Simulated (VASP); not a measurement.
Write the native input for VASP 6.6.1 that does the following.

* Task: relaxation of cell and atoms
* Functional: PBE
* Potentials or basis: VASP PAW PBE potentials, release 64 (Te, Pt)
* Cutoff: 520 eV
* k mesh: 8 × 8 × 8
* Occupations: gaussian, width 0.1 eV
* Spin: no spin polarisation
* Further INCAR settings: ALGO = Normal; EDIFF = 1e-06; IBRION = 2; EDIFFG = -0.01; NSW = 90; ISIF = 3

The structure of TePt lies in POSCAR:

```
TePt
1.0
    1.9815661300      1.1440577400      6.6610334800
   -1.9815661300      1.1440577400      6.6610334800
    0.0000000000     -2.2881154700      6.6610334800
Te Pt
2 2
Direct
    0.5980000000      0.5980000000      0.5980000000
    0.4020000000      0.4020000000      0.4020000000
    0.8703333300      0.8703333300      0.8703333300
    0.1296666700      0.1296666700      0.1296666700
```

One way to write it, as run:

INCAR

```
SYSTEM = TePt
  ALGO = Normal
  EDIFF = 1E-6
  EDIFFG = -0.01
  ENCUT = 520
  GGA = PE
  IBRION = 2
  ISIF = 3
  ISMEAR = 0
  LASPH = .TRUE.
  LCHARG = .FALSE.
  LREAL = .FALSE.
  LWAVE = .FALSE.
  NELM = 120
  NSW = 90
  PREC = Accurate
  SIGMA = 0.1
```

KPOINTS

```
k-points
0
G
  8 8 8
  0 0 0
```

Potentials or basis: VASP PAW PBE potentials, release 64 (Te, Pt).

Run with:

```console
$ cat potpaw_PBE.64/Te/POTCAR potpaw_PBE.64/Pt/POTCAR > POTCAR
$ mpirun -np 1 vasp_std > vasp.out
```

Results of the run:

* Relaxed volume: 23.78 Å³/atom
* Relaxed cell: a = 7.196 Å, b = 7.196 Å, c = 7.196 Å, α = 32.40°, β = 32.40°, γ = 32.40°
* Space group after relaxing (to 0.05 Å): R-3m (No. 166)
* Energy gained by relaxing: 13.1 meV/atom
* Ionic steps: 9
* Pressure after relaxing: 0.0 GPa
* Largest force after relaxing: 0.010 eV/Å
* Band gap on the k mesh: none (metal or under the smearing width)

It took 18 min on 1 thread of Intel(R) Xeon(R) Platinum 8488C (Sapphire Rapids), on a shared host, peak memory 0.5 GiB.
